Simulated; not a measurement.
**Bands of NbN**

```
Nb N
1.0
     0.00000    2.19450    2.19450
     2.19450    0.00000    2.19450
     2.19450    2.19450    0.00000
Nb N
1 1
Direct
  0.50000 0.50000 0.50000
  0.00000 0.00000 0.00000
```

Atom numbers follow the list: Nb1, N2.

The geometry is COD entry 1538667, unchecked; take it as a test cell.

These are results of DFT, r2SCAN, all-electron LAPW, scalar-relativistic, not measurements.

The runs use a Γ-centred 14×14×14 k mesh, Fermi–Dirac smearing of 0.08 eV, basis error target 1 meV/atom, no spin polarisation.

Points in fractions of the reciprocal vectors of this cell: Γ (0, 0, 0), X (0.5, 0, 0.5), U (0.625, 0.25, 0.625), K (0.375, 0.375, 0.75), L (0.5, 0.5, 0.5), W (0.5, 0.25, 0.75). The path joins them by straight lines in the order Γ–X–U–K–Γ–L–W–X; legs that retrace an earlier one aren't tabulated. Energies are in eV from the Fermi level.

Question: Is there a gap?

Answer: none: bands cross the Fermi level, a metal.

Question: List the levels between -5 and 5 eV at the symmetry points.

Answer: 
Γ: -3.65 (×3), -2.07 (×3), -0.04 (×2), 3.68
X: -4.33 (×2), 1.74, 2.84 (×2), 4.27
U: -1.97, 2.04, 2.24, 4.31, 4.67
K: -1.97, 2.04, 2.24, 4.31, 4.67
L: 1.53 (×2), 2.09, 4.92
W: -0.11 (×2), 2.85, 3.65, 4.86

Time and hardware: the run behind this (2 atoms in its input) took 26 s of wall time on one thread (processor not recorded). The program was a development build.
